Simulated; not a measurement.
A crystal relaxed with r2SCAN+rVV10 in a plane-wave code has space group Fm-3m (No. 225) and a = 9.921 Å.

```
atom  site       x       y       z
  Sn    4a  0.0000  0.0000  0.0000
   H   32f  0.1903  0.8097  0.6903
  Xx    8c  0.2500  0.7500  0.7500
  Cl   24e  0.5000  0.7462  0.0000
```

r2SCAN gives a direct gap of 2.81 eV at Γ. With HSE06 the gap is 3.64 eV and direct, at Γ. Meshes: r2SCAN 4×4×4, HSE06 4×4×4. r2SCAN's ε∞ is 3.0 in all directions.

**Question.** Which element is Xx?
A. Sb
B. P
C. N
D. Bi

**Answer.** C. Xx is N: SnH8N2Cl6 (Fm-3m) from a database structure. Around Sn lie 6 Cl at 2.44 Å; around H lie 1 N at 1.03 Å; around N lie 4 H at 1.03 Å; around Cl lie 1 Sn at 2.44 Å.

Spin-unpolarised throughout; all numbers are computed.

Spin-orbit coupling is left out, which matters wherever the heavy atoms make up the band edges.

For a response run the program warns that the ground state's bands aren't all converged, so ε∞ carries an extra error.

Time and hardware: 7 timed runs behind this (inputs of 17 atoms) needed 2 to 66 s of wall time each (median 11 s), on one NVIDIA H100 GPU, with 4 threads of AMD EPYC 7R13 (Zen 3). The hosts were shared, and the program was a development build.
